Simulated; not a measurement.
**HfS$_{2}$: moving Hf off its site**

HfS$_{2}$, P-3m1, a = 3.606 Å, c = 5.770 Å. The program: PBE+D3(BJ), PAW, 420 eV, Γ-centred 12×12×6 mesh on 3 atoms, Gaussian smearing 0.05 eV; no spin polarisation.

```xyz
3
Lattice="3.6059 0.0000 0.0000 -1.8029 3.1228 0.0000 0.0000 0.0000 5.7704" Properties=species:S:1:pos:R:3 pbc="T T T"
Hf    0.0000    0.0000    0.0000
S     1.8029    1.0409    4.3140
S     0.0000    2.0818    1.4564
```

Atom 1 (Hf) moves by x along the unit vector (0.577, 0.577, 0.577), with its periodic images; all else is held. y is the free energy of the cell over the start, F the force along the path summed over the moved atoms. Symmetry makes y even in x.

| x (Å) | y (meV) | F (eV/Å) |
| --- | --- | --- |
| -0.200 | ? | ? |
| -0.100 | 40.7 | 0.83 |
| 0.000 | 0.0 | 0.00 |
| 0.025 | 2.5 | -0.20 |
| 0.050 | 10.0 | -0.40 |
| 0.075 | 22.7 | -0.61 |
| 0.125 | 64.1 | -1.05 |
| 0.150 | 93.3 | -1.29 |
| 0.175 | 128.6 | -1.53 |

**Question.** Fit y = c2 x² + c4 x⁴ to the energies of the other rows, give the force constant, and predict energy and force of the missing row.

**Answer.** Least squares on the rows shown. y = 4002.1 x² + 6433.6 x⁴. The force constant is 2 c2 = 8.00 eV/Å² (for all images moving together, not for a lone atom). The force −dy/dx at the missing row is 1.81 eV/Å (computed 1.80). At x = -0.200 the fit asked for gives 170.4 meV. The run gave 170.2 meV, so the fit is 0.2 meV too high, a small miss on the scale of the series.

Spin–orbit coupling is left out, which can shift energies with elements as heavy as these.

Run times: 9 of the runs behind this (PBE+D3(BJ) single point; inputs of 3 atoms) took 3.9 to 19 s of wall time each (median 14 s), on 1 to 2 threads of AMD EPYC 9R45 (Zen 5) or Arm Neoverse V1. Launch command of the longest: `dft run input.yaml --threads 1 --pin off --max-ram 2560MiB --backend cpu --events-out ev --progress --plain --runs-dir out`. The hosts were shared with other jobs. The program was a development build.
